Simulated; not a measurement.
Input and command of a calculation (plane waves; scalar-relativistic PAW potentials unless the input names others):

```yaml
crystal:
  lattice:
    - [-1.5201893106, 1.5201893106, 1.32032985]
    - [1.5201893106, -1.5201893106, 1.32032985]
    - [1.7336405494, 1.7336405494, -1.32032985]
  atoms:
    - { symbol: Si, position: [0.0, 0.0, 0.0] }
basis:
  ecutwfc: 420
kpoints:
  mp_grid: { grid: [22, 22, 22] }
hamiltonian:
  xc: lda
  hubbard: { sites: [{ species: Si, l: p, u_eff: -5.0 }] }
scf:
  occupations: { method: gaussian, width: 0.15 }
  max_iter: 100
output:
  forces: true
  eigenvalues: true
  stress: true
```

```bash
dft run input.yaml --threads 1 --pin off --max-ram 2560MiB --backend cpu --events-out ev --progress --plain --runs-dir out
```

Abridged log:
```
Si: projections on atomic orbitals take those of the free atom [Ne] 3s2 3p2, of charge +0.00 (hamiltonian.pseudopotentials.projection_atoms); the dataset's partial waves leave at most 6.1e-8 of an orbital's norm unspanned inside its sphere
Pseudopotentials: kind: paw
Pseudopotential: Si, paw, valence charge 4, recommended cutoff 420 eV (normal)
Functional definition: SPW92
Crystal: 1 atom, lattice volume = 13.919 Å³
Basis set: ecut = 420 eV, 275 PW (Γ)
Bands: 6, of which v1, the nominal top of the filled ones, is band 2 counted from 1 (1 counted from 0)
Symmetry: 8 space group operations
Space group: Fmmm (ITA 69), of the structure as read, at distance tolerance 2.4e-5 Å
k-points: 1530 of 10648
Initial density: superposition of atomic densities (chi_scale 0.1, normalization cell)
Initial wavefunctions: pseudopotential atomic-orbital guess
Functional: x = slater, c = lda
SCF iter   1: F=—  HF=-612.044084 eV  |F-HF|=—  |Δ(HF+E_count)|=         —  Δρ=2.47e-2  dr2=7.09e-2  ethr=1.75e-3  ⟨swp⟩=1.0  Hψ=106993  notcnv=0
SCF iter   2: F=—  HF=-611.912651 eV  |F-HF|=—  |Δ(HF+E_count)|=   1.31e-1  Δρ=1.00e-2  dr2=1.09e-2  ethr=1.75e-3  ⟨swp⟩=2.0  Hψ=12602  notcnv=0
SCF iter   3: F=—  HF=-611.880149 eV  |F-HF|=—  |Δ(HF+E_count)|=   3.25e-2  Δρ=4.65e-4  dr2=2.55e-5  ethr=2.74e-4  ⟨swp⟩=2.0  Hψ=12703  notcnv=0
SCF iter   4: F=—  HF=-611.880126 eV  |F-HF|=—  |Δ(HF+E_count)|=   2.26e-5  Δρ=4.07e-5  dr2=1.31e-7  ethr=6.38e-7  ⟨swp⟩=2.1  Hψ=12722  notcnv=0
SCF iter   5: F=-611.880126 eV  HF=-611.880126 eV  |F-HF|=2.72e-9  |Δ(HF+E_count)|=   1.02e-7  Δρ=5.71e-6  dr2=1.42e-9  ethr=2.50e-9  ⟨swp⟩=5.9  Hψ=50880  notcnv=0
SCF 1 converged in 5 iterations: F = -611.880126 eV  dr2 = 1.42e-9
SCF converged after 5 iterations
Free energy (F): -611.880126 eV
Harris-Foulkes:  -611.880126 eV  (|F-HF|=2.72e-9)
Internal energy: -611.875922 eV  (E = F + TS)
E sigma→0 (E₀):  -611.878024 eV
Entropy (-TS):   -0.004204 eV (-4.204 meV/atom)
Fermi energy:    10.719279 eV
--- Forces (eV/Å), atoms counted from 1 ---
  atom   1  Si     0.00000000     0.00000000     0.00000000
--- Stress (GPa, compression-positive) ---
       -0.381527      -5.545292       0.000000
       -5.545292      -0.381527       0.000000
        0.000000       0.000000      -1.472882
  P = ⅓ Tr σ = -0.7453 GPa (-7.453 kbar)
Occupation matrices written to <dir>
```

Question: What should be changed?

Answer: The fault is an enormous or negative U (hamiltonian.hubbard: not typed → {"sites": [{"species": "Si", "l": "p", "u_eff": -5.0}]}, the first being the value of the sound run). Setting it back cures it. The run converged all the same, with an energy at zero smearing 3.7 eV/atom below the reference's (the Hamiltonian itself differs), pressure -0.75 GPa, largest force 0.000 eV/Å, no gap on the mesh, so convergence alone doesn't show that an input is right. A reference run from the same start on usual settings converged with pressure 1.78 GPa, largest force 0.000 eV/Å, no gap on the mesh.

The run took 22 s on 1 thread of Intel(R) Xeon(R) Processor @ 2.70GHz (shared host), peak memory 0.49 GiB.